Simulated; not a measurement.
**TiSe2: stress in a strained cell**

Aim: deform TiSe2 (equal xx and yy strain of +2 %) and compute stress, forces and field gradients with LAPW, PAW and all-electron datasets made for the crystal.

A COD entry behind a cell of this session may itself be a prediction, so a difference from it is no test against experiment.

Computed with an electronic-structure code (DFT PBEsol, scalar-relativistic, unless a step's input says otherwise).

**1. The system as given**

Symmetry: P-3m1, No. 164, trigonal system. Conventional cell: a = 3.536 Å, b = 3.536 Å, c = 6.004 Å, α = 90.00°, β = 90.00°, γ = 120.00°. Ti (site symmetry -3m) is surrounded by 6 Se at 2.55 Å. Around Se (site symmetry 3m) lie 3 Ti at 2.55 Å.

Structure file:

```
CELL_PARAMETERS angstrom
3.53600 0.00000 0.00000
-1.76800 3.06227 0.00000
0.00000 0.00000 6.00400
ATOMIC_POSITIONS crystal
Ti 0.00000 0.00000 0.00000
Se 0.33333 0.66667 0.25520
Se 0.66667 0.33333 0.74480
```

Atoms are numbered in the order of the input: Ti1, Se2, Se3.

**2. The deformed structure**

Space group P-3m1 before, P-3m1 after.

**3. Full-potential LAPW**

The input, input.yaml:

```yaml
crystal:
  lattice:
    - [3.6067218427, 0.0, 0.0]
    - [-1.8033609214, 3.1235127402, 0.0]
    - [0.0, 0.0, 6.004]
  atoms:
    - { symbol: Ti, position: [0.0, 0.0, 0.0] }
    - { symbol: Se, position: [0.3333333333, 0.6666666667, 0.2552] }
    - { symbol: Se, position: [0.6666666667, 0.3333333333, 0.7448] }
kpoints:
  mp_grid: { grid: [12, 12, 6] }
  band_path:
    path:
      - [0.0, 0.0, 0.0]
      - [0.5, 0.0, 0.0]
      - [0.3333333333, 0.3333333333, 0.0]
      - [0.0, 0.0, 0.0]
      - [0.0, 0.0, 0.5]
      - [0.5, 0.0, 0.5]
      - [0.3333333333, 0.3333333333, 0.5]
      - [0.0, 0.0, 0.5]
      - [0.5, 0.0, 0.5]
    npoints: 5
scf:
  occupations: { method: fermi_dirac, width: 0.03 }
hamiltonian:
  xc: pbesol
  pseudopotentials: { kind: all_electron, lapw: { basis_error: 0.001 } }
output:
  forces: true
  stress: true
  eigenvalues: true
```

Run with:

```console
dft run input.yaml --threads 1 --pin off --max-ram 6144MiB --backend cpu --events-out ev --progress --plain --runs-dir out
```

Standard output:

```text
LAPW: plane waves up to 8.283 Å⁻¹, error target 1.0e-3 eV per atom; small_component_spin mean_spin; Ti in spheres of 1.301 Å, 12 of its electrons in bands, Dirac shells []; Se in spheres of 1.284 Å, 24 of its electrons in bands, Dirac shells []
Engine: dft
Pseudopotentials: kind: all_electron
Pseudopotential: Ti, LAPW, valence charge 12, Koelling and Harmon's equation, gaussian nucleus
Pseudopotential: Se, LAPW, valence charge 24, Koelling and Harmon's equation, gaussian nucleus
Functional definition: PBEsol
  exchange = pbesol_x
  correlation = pbesol_c
Crystal: 3 atoms, lattice volume = 67.639 Å³
Basis set: ecut = 261.42527032583064 eV, 651 PW (Γ), exchange–correlation at level 2
Bands: 36, of which v1, the nominal top of the filled ones, is band 30 counted from 1 (29 counted from 0)
Symmetry: 12 space group operations
Space group: P-3m1 (ITA 164), of the structure as read, at distance tolerance 4.1e-5 Å
k-points: 100 of 864
Non-local potential: Ti, projectors of the file, none
Non-local potential: Se, projectors of the file, none
Initial density: superposition of atomic densities (chi_scale 0.1, normalization cell, long waves kept (reshape's long-wave potential 0.10 eV rms))
Initial wavefunctions: plane waves of lowest kinetic energy (no species holds an atomic orbital)
Functional: x = pbesol(κ = 0.804, μ = 0.12345679012345678), c = pbesol(β = 0.046)
iter 1 solved again at ethr=1.70e-3 eV; its pass at ethr=1.00e-1 eV (dr2=1.02e0 eV) is discarded
SCF iter   1: F=—  HF=-155372.999364 eV  |F-HF|=—  |Δ(HF+E_count)|=         —  Δρ=3.38e-2  dr2=1.02e0  ethr=1.70e-3  ⟨swp⟩=2.0  Hψ=23424  notcnv=0
preconditioner: auto → Resta (q_TF=auto, 2.674 Å⁻¹)  ε∞=5.9  [insulator: Δε(μ)=0.072 eV  Ē_g=8.178 eV  σ=0.030 eV  W_gap=0.53  n_scr=22 (ndim 8)  ℏωp=18.1 eV  f_vac=0.054  D(μ)=0.13/eV (n_scr^D=0)  ε∞_Penn≈5.9]
SCF iter   2: F=—  HF=-155373.299114 eV  |F-HF|=—  |Δ(HF+E_count)|=   3.00e-1  Δρ=4.64e-2  dr2=5.36e0  ethr=1.70e-3  ⟨swp⟩=3.0  Hψ=12162  notcnv=0  recentre
preconditioner: auto → LDOS  [metal: Δε(μ)=0.013 eV  Ē_g=7.185 eV  σ=0.030 eV  W_gap=0.11  n_scr=22 (ndim 8)  ℏωp=18.1 eV  f_vac=0.062  D(μ)=2.00/eV (n_scr^D=22)  β→1.0]
SCF iter   3: F=—  HF=-155372.688807 eV  |F-HF|=—  |Δ(HF+E_count)|=   6.10e-1  Δρ=2.19e-2  dr2=4.20e-1  ethr=1.70e-3  ⟨swp⟩=3.0  Hψ=11326  notcnv=0
iter 4 solved again at ethr=9.49e-6 eV; its pass at ethr=7.00e-4 eV (dr2=5.69e-3 eV) is discarded
SCF iter   4: F=—  HF=-155372.537183 eV  |F-HF|=—  |Δ(HF+E_count)|=   1.52e-1  Δρ=2.34e-3  dr2=5.67e-3  ethr=9.49e-6  ⟨swp⟩=2.0  Hψ=19024  notcnv=0
SCF iter   5: F=—  HF=-155372.536982 eV  |F-HF|=—  |Δ(HF+E_count)|=         —  Δρ=3.82e-4  dr2=1.22e-4  ethr=9.45e-6  ⟨swp⟩=2.2  Hψ=11054  notcnv=0
the basis was enlarged: its passes take 175.6 KiB over the memory plan, 1 of 1 planned eigensolver slots
SCF iter   6: F=—  HF=-155372.536951 eV  |F-HF|=—  |Δ(HF+E_count)|=   3.08e-5  Δρ=7.22e-5  dr2=5.03e-6  ethr=2.04e-7  ⟨swp⟩=2.9  Hψ=11115  notcnv=0
SCF iter   7: F=—  HF=-155372.536947 eV  |F-HF|=—  |Δ(HF+E_count)|=   3.99e-6  Δρ=4.39e-5  dr2=3.20e-6  ethr=8.38e-9  ⟨swp⟩=2.2  Hψ=10945  notcnv=0
SCF iter   8: F=—  HF=-155372.536946 eV  |F-HF|=—  |Δ(HF+E_count)|=   8.97e-7  Δρ=1.31e-5  dr2=2.88e-7  ethr=5.33e-9  ⟨swp⟩=2.0  Hψ=10924  notcnv=0
SCF iter   9: F=-155372.536946 eV  HF=-155372.536946 eV  |F-HF|=2.62e-10  |Δ(HF+E_count)|=   6.88e-8  Δρ=1.12e-6  dr2=1.05e-9  ethr=4.80e-10  ⟨swp⟩=2.0  Hψ=10924  notcnv=0
SCF 1 converged in 9 iterations: F = -155372.536946 eV  dr2 = 1.05e-9
NSCF: frozen V_eff on 41 k-points
SCF converged after 9 iterations
Free energy (F): -155372.536946 eV
Harris-Foulkes:  -155372.536946 eV  (|F-HF|=2.62e-10)
Internal energy: -155372.534903 eV  (E = F + TS)
E sigma→0 (E₀):  -155372.535925 eV
Entropy (-TS):   -0.002043 eV (-0.681 meV/atom)
Fermi energy:    9.503696 eV
--- Per-component energies (eV) ---
  E_band       = -3366.459641
  E_kinetic    = 158706.027471
  E_xc         = -5820.769825
  E_electrostatic = -308257.792549  (all electrons and nuclei)
  E_smearing   = -0.002043  (= −TS)
  E_closure    = 0.000000  (closes the sum)
  E_atoms      = -155354.288798  (free atoms, spherical and without spin; not in F)
  Σ components = -155372.536946   (vs F -155372.536946, Δ=0.00e0)
  Basis errors (estimates in eV, not in F): energy 3.8e-4 per atom: plane waves 3.5e-4 (2.0e-4 summed), levels above the bands 1.7e-80, relativity 5.1e-8, radial functions 3.5e-5, core shells 5.4e-7; eigenvalues (radial functions only) 1.2e-6; not estimated: angular momenta, meshes, grids; target (lapw.basis_error) 1.0e-3; muffin-tin radii Ti 1.301 Å, Se 1.284 Å
--- Forces (eV/Å), atoms counted from 1 ---
  atom   1  Ti     0.00000000     0.00000000     0.00000000
  atom   2  Se     0.00000000     0.00000000    -0.37742111
  atom   3  Se     0.00000000    -0.00000000     0.37742111
  max |Σ_I F_I| component: 2.63e-31 eV/Å
--- Stress (GPa, compression-positive) ---
       -5.964319      -0.000000      -0.000000
        0.000000      -5.964319       0.000000
       -0.000000       0.000000      -3.415019
  P = ⅓ Tr σ = -5.1146 GPa (-51.146 kbar)
--- Band table (eV; the first three rows and the last of 100) ---
  k-point 0: bands = ["-197.6829", "-197.6829", "-137.3501", "-137.3501", "-137.3501", "-137.3501", "-137.3423", "-137.3423", "-47.9802", "-37.7874", "-37.7874", "-37.7873", "-37.7873", "-37.7804", "-37.7804", "-37.7798", "-37.7798", "-37.7763", "-37.7759", "-24.2996", "-24.2947", "-24.2947", "-4.2631", "-2.8787", "4.3351", "7.1789", "7.1789", "9.7592", "9.8532", "9.8532", "9.8872", "9.8872", "10.1384", "12.6416", "12.6416", "14.8476"]
  k-point 1: bands = ["-197.6829", "-197.6829", "-137.3501", "-137.3501", "-137.3501", "-137.3501", "-137.3423", "-137.3423", "-47.9802", "-37.7875", "-37.7875", "-37.7872", "-37.7872", "-37.7803", "-37.7803", "-37.7798", "-37.7798", "-37.7763", "-37.7759", "-24.2996", "-24.2947", "-24.2947", "-4.1983", "-2.9876", "4.5901", "7.1931", "7.1931", "9.0027", "9.7926", "9.7926", "9.8860", "9.8860", "10.4354", "12.7235", "12.7235", "14.9458"]
  k-point 2: bands = ["-197.6829", "-197.6829", "-137.3501", "-137.3501", "-137.3501", "-137.3501", "-137.3423", "-137.3423", "-47.9802", "-37.7876", "-37.7876", "-37.7870", "-37.7870", "-37.7803", "-37.7803", "-37.7799", "-37.7799", "-37.7762", "-37.7760", "-24.2996", "-24.2947", "-24.2947", "-4.0234", "-3.2469", "5.2665", "7.2225", "7.2225", "7.8499", "9.6826", "9.6826", "9.8773", "9.8773", "10.5817", "12.8849", "12.8849", "15.1799"]
  k-point 99: bands = ["-197.6829", "-197.6829", "-137.3501", "-137.3501", "-137.3501", "-137.3501", "-137.3423", "-137.3423", "-47.9742", "-37.7872", "-37.7867", "-37.7867", "-37.7860", "-37.7803", "-37.7803", "-37.7800", "-37.7799", "-37.7753", "-37.7753", "-24.3442", "-24.3442", "-24.2818", "-2.6447", "-2.6447", "5.3494", "5.3494", "5.8081", "6.4802", "7.5275", "7.5275", "10.4467", "10.6573", "10.6573", "12.7428", "12.7428", "16.3414"]
```

Wall time 59 s (1 thread of Arm Neoverse V2, shared host); peak memory 0.66 GiB.

Result: pressure -5.11 GPa; no gap; largest force 0.377 eV/Å.

**4. Frozen-core PAW**

The input, input.yaml:

```yaml
crystal:
  lattice:
    - [3.6067218427, 0.0, 0.0]
    - [-1.8033609214, 3.1235127402, 0.0]
    - [0.0, 0.0, 6.004]
  atoms:
    - { symbol: Ti, position: [0.0, 0.0, 0.0] }
    - { symbol: Se, position: [0.3333333333, 0.6666666667, 0.2552] }
    - { symbol: Se, position: [0.6666666667, 0.3333333333, 0.7448] }
kpoints:
  mp_grid: { grid: [12, 12, 6] }
scf:
  occupations: { method: fermi_dirac, width: 0.03 }
hamiltonian:
  xc: pbesol
  pseudopotentials: { kind: paw }
output:
  forces: true
  stress: true
  eigenvalues: true
  efg: { contact_densities: true }
```

Run with:

```console
dft run input.yaml --threads 1 --pin off --max-ram 6144MiB --backend cpu --events-out ev --progress --plain --runs-dir out
```

Standard output:

```text
[... 1 set-up line as earlier in the session ...]
Pseudopotentials: kind: paw
Pseudopotential: Ti, paw, valence charge 12, recommended cutoff 420 eV (normal)
Pseudopotential: Se, paw, valence charge 16, recommended cutoff 420 eV (normal)
[... 3 set-up lines as earlier in the session ...]
Crystal: 3 atoms, lattice volume = 67.639 Å³
Basis set: ecut = 420 eV, 1293 PW (Γ), exchange–correlation on 50×50×90 points (8 copies of the dense FFT grid, shifted against one another)
Bands: 27, of which v1, the nominal top of the filled ones, is band 22 counted from 1 (21 counted from 0)
[... 2 set-up lines as earlier in the session ...]
k-points: 100 of 864
Non-local potential: Ti, projectors of the file, l = 0: 3, l = 1: 2, l = 2: 3, l = 3: 1
Non-local potential: Se, projectors of the file, l = 0: 2, l = 1: 2, l = 2: 3, l = 3: 1
PAW form: soft (Blöchl's): semilocal exchange-correlation on the pseudo side does not see the compensation charge
PAW frozen core: Ti, regenerated for the run's functional, and the local potential with it (the file was generated under x = pbe(κ = 0.804, μ = 0.2195149727645171), c = pbe(β = 0.06672455060314922))
PAW frozen core: Se, regenerated for the run's functional, and the local potential with it (the file was generated under x = pbe(κ = 0.804, μ = 0.2195149727645171), c = pbe(β = 0.06672455060314922))
PAW one-centre angular grid: Ti, 590 points (default); XC on 64 Gauss nodes
PAW one-centre angular grid: Se, 590 points (default); XC on 64 Gauss nodes
Initial density: superposition of atomic densities (neutral atoms: chi_scale 0, normalization atom), corrected by the library's trained network
Initial wavefunctions: pseudopotential atomic-orbital guess
[... 1 set-up line as earlier in the session ...]
SCF iter   1: F=—  HF=-13325.656852 eV  |F-HF|=—  |Δ(HF+E_count)|=         —  Δρ=5.14e-3  dr2=2.45e-2  ethr=1.77e-3  ⟨swp⟩=6.0  Hψ=10245  notcnv=0
preconditioner: auto → LDOS  [metal: Δε(μ)=0.031 eV  Ē_g=6.990 eV  σ=0.030 eV  W_gap=0.24  n_scr=22 (ndim 8)  ℏωp=18.1 eV  f_vac=0.034  D(μ)=0.64/eV (n_scr^D=2)  β→1.0]
SCF iter   2: F=—  HF=-13325.665228 eV  |F-HF|=—  |Δ(HF+E_count)|=   8.38e-3  Δρ=9.41e-3  dr2=1.07e-1  ethr=5.56e-5  ⟨swp⟩=2.4  Hψ=6270  notcnv=0  defer=8
SCF iter   3: F=—  HF=-13325.654293 eV  |F-HF|=—  |Δ(HF+E_count)|=   1.09e-2  Δρ=1.95e-3  dr2=6.08e-3  ethr=5.56e-5  ⟨swp⟩=2.0  Hψ=4289  notcnv=0  defer=8
SCF iter   4: F=—  HF=-13325.653527 eV  |F-HF|=—  |Δ(HF+E_count)|=   7.66e-4  Δρ=2.23e-4  dr2=3.46e-5  ethr=1.38e-5  ⟨swp⟩=2.2  Hψ=3222  notcnv=0  defer=8
SCF iter   5: F=—  HF=-13325.653511 eV  |F-HF|=—  |Δ(HF+E_count)|=   1.55e-5  Δρ=4.07e-5  dr2=2.30e-6  ethr=7.86e-8  ⟨swp⟩=2.0  Hψ=4770  notcnv=0  defer=8
SCF iter   6: F=-13325.653511 eV  HF=-13325.653511 eV  |F-HF|=6.75e-8  |Δ(HF+E_count)|=   1.44e-7  Δρ=1.15e-5  dr2=7.72e-8  ethr=2.27e-10  ⟨swp⟩=3.3  Hψ=10959  notcnv=0
SCF 1 converged in 6 iterations: F = -13325.653511 eV  dr2 = 7.72e-8
SCF converged after 6 iterations
Free energy (F): -13325.653511 eV
Harris-Foulkes:  -13325.653511 eV  (|F-HF|=6.75e-8)
Internal energy: -13325.651469 eV  (E = F + TS)
E sigma→0 (E₀):  -13325.652490 eV
Entropy (-TS):   -0.002042 eV (-0.681 meV/atom)
Fermi energy:    8.970511 eV
--- Per-component energies (eV) ---
  E_band       = -951.267345
  E_kinetic    = 506.429037
  E_local      = -5866.844790  (includes V_loc(G=0)·N_el)
  E_nonlocal   = -1177.463197
  E_hartree    = 2818.504153
  E_xc         = -303.141063
  E_vxc        = -317.389026  (∫ρ·V_xc dr)
  E_paw        = -4756.991863  (= ΣΔE_a)
  E_vpaw       = 266.999663  (= ΣTr[D̂ρ^β])
  E_aug_tail   = -0.001074  (compensation charges beyond the density's cutoff)
  E_ewald      = -4548.298957
  E_core_change = 2.156285  (= ΣΔE_core)
  E_smearing   = -0.002042  (= −TS)
  E_closure    = -0.000000  (closes the sum)
  Σ components = -13325.653511   (vs F -13325.653511, Δ=0.00e0)
--- Forces (eV/Å), atoms counted from 1 ---
  atom   1  Ti    -0.00000000     0.00000000     0.00000000
  atom   2  Se     0.00000000    -0.00000000    -0.37705094
  atom   3  Se     0.00000000     0.00000000     0.37705094
  max |Σ_I F_I| component: 4.63e-18 eV/Å
--- Stress (GPa, compression-positive) ---
       -5.961476      -0.000000      -0.000000
       -0.000000      -5.961476       0.000000
        0.000000       0.000000      -3.414286
  P = ⅓ Tr σ = -5.1124 GPa (-51.124 kbar)
--- PAW observables at the nuclei: V_zz in 10²¹ V/m², potentials from the cell's mean, atoms counted from 1 ---
  atom   1  Ti V_zz =    -2.229920   η = 0.0000   by run symmetry: allowed
            electrostatic potential = -2525.663659 V   contact ρ = 56638.266214 e/Å³
  atom   2  Se V_zz =    -2.166962   η = 0.0000   by run symmetry: allowed
            electrostatic potential = -4710.511257 V   contact ρ = 262401.826569 e/Å³
  atom   3  Se V_zz =    -2.166962   η = 0.0000   by run symmetry: allowed
            electrostatic potential = -4710.511257 V   contact ρ = 262401.826569 e/Å³
--- Band table (eV; the first three rows and the last of 100) ---
  k-point 0: bands = ["-48.5137", "-38.3332", "-38.3332", "-38.3331", "-38.3331", "-38.3262", "-38.3262", "-38.3256", "-38.3256", "-38.3220", "-38.3216", "-24.8313", "-24.8267", "-24.8267", "-4.7971", "-3.4121", "3.8021", "6.6455", "6.6455", "9.2255", "9.3192", "9.3192", "9.3536", "9.3536", "9.6051", "12.1086", "12.1086"]
  k-point 1: bands = ["-48.5137", "-38.3334", "-38.3334", "-38.3330", "-38.3330", "-38.3261", "-38.3261", "-38.3256", "-38.3256", "-38.3220", "-38.3216", "-24.8313", "-24.8267", "-24.8267", "-4.7323", "-3.5210", "4.0571", "6.6597", "6.6597", "8.4691", "9.2587", "9.2587", "9.3524", "9.3524", "9.9023", "12.1904", "12.1904"]
  k-point 2: bands = ["-48.5137", "-38.3335", "-38.3335", "-38.3329", "-38.3329", "-38.3261", "-38.3261", "-38.3257", "-38.3257", "-38.3219", "-38.3217", "-24.8313", "-24.8267", "-24.8267", "-4.5574", "-3.7802", "4.7336", "6.6891", "6.6891", "7.3163", "9.1486", "9.1486", "9.3438", "9.3438", "10.0486", "12.3518", "12.3518"]
  k-point 99: bands = ["-48.5076", "-38.3330", "-38.3326", "-38.3326", "-38.3319", "-38.3261", "-38.3261", "-38.3259", "-38.3257", "-38.3210", "-38.3210", "-24.8763", "-24.8763", "-24.8134", "-3.1781", "-3.1781", "4.8159", "4.8159", "5.2748", "5.9467", "6.9945", "6.9945", "9.9128", "10.1234", "10.1234", "12.2097", "12.2097"]
```

Run time: 9.3 s. Hardware: 1 thread of Arm Neoverse V2, shared host; peak memory 0.47 GiB.

Read from it: pressure -5.11 GPa; no gap; largest force 0.377 eV/Å; Vzz Ti1 -2.23 (η = 0.00), Se2 -2.17 (η = 0.00) (10²¹ V/m²).

(Part 1 of 2 ends here.)
